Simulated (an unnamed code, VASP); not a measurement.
# Cr in VASP and in the unnamed code

File INCAR:

```
SYSTEM = Cr
ALGO = Fast
EDIFF = 1E-6
ENCUT = 520
GGA = PS
ISIF = 2
ISMEAR = 0
LASPH = .True.
LCHARG = .True.
LELF = .True.
LREAL = .False.
LVHAR = .True.
LWAVE = .False.
NBANDS = 12
NELM = 80
PREC = Accurate
SIGMA = 0.15
```

KPOINTS

```
k-points
0
Gamma
  24 24 24
  0 0 0
```

File POSCAR:

```
Cr
1.0
   -1.4779987500      1.4779987500      1.5140475000
    1.4779987500     -1.4779987500      1.5140475000
    1.4779987500      1.4779987500     -1.5140475000
Cr
1
Direct
    0.0000000000      0.0000000000      0.0000000000
```

Input for the unnamed code:

```yaml
crystal:
  lattice:
    - [-1.47799875, 1.47799875, 1.5140475]
    - [1.47799875, -1.47799875, 1.5140475]
    - [1.47799875, 1.47799875, -1.5140475]
  atoms:
    - { symbol: Cr, position: [0.0, 0.0, 0.0] }
basis:
  ecutwfc: 420
kpoints:
  mp_grid: { grid: [24, 24, 24] }
hamiltonian:
  xc: pbesol
scf:
  occupations: { method: gaussian, width: 0.15 }
output:
  forces: true
  stress: true
  eigenvalues: true
```

Change from the starting cell: strain +0.025 along x and y, +0.050 along z, atoms carried along.

Alike in both runs: task single point; functional PBEsol; k mesh 24 × 24 × 24; occupations gaussian, width 0.15 eV; no spin polarisation.

|  | VASP | unnamed code |
| --- | --- | --- |
| version | VASP 6.6.1 | unnamed code |
| potentials or method | VASP PAW PBE potentials, release 64 (Cr_pv) | scalar-relativistic, plane waves, PAW |
| plane-wave cutoff (eV) | 520 | 420 |
| valence electrons in the cell | 12 | 14 |

|  | VASP | unnamed code | unnamed code less VASP |
| --- | --- | --- | --- |
| gap on the k mesh at the Fermi level (eV) | none | none | - |
| pressure (GPa) | -33.6 | -33.4 | +0.19 |
| largest component of the traceless stress (GPa) | 3.96 | 3.99 | +0.031 |

A gap of «none» marks a metal or a gap that the smearing closes. With one functional, cell and mesh, what is left measures potentials, basis and numerics. The two sets of potentials don't hold the same shells in valence.

Caveats: the cell as given lies far from equilibrium; so large a pressure means that the cell lies far from this level's equilibrium, or that cutoff or potentials fall short (VASP); the potentials were made for another functional, which shifts forces and pressure (VASP); the run has no spin polarisation. Spin polarisation is off, so any magnetic state and its effect on volume and gap are missing.

How long it took:

- unnamed code: 8.9 s of wall time on 1 thread of an Arm Neoverse V1, started by `dft run input.yaml --threads 1 --pin off --max-ram 2560MiB --backend cpu --events-out ev --progress --plain --runs-dir out`.

Each time is that of a single run on a shared host, so it is rough. A time includes anything else that the run computed. The unnamed code was a development build. These times show the scale of the cost.
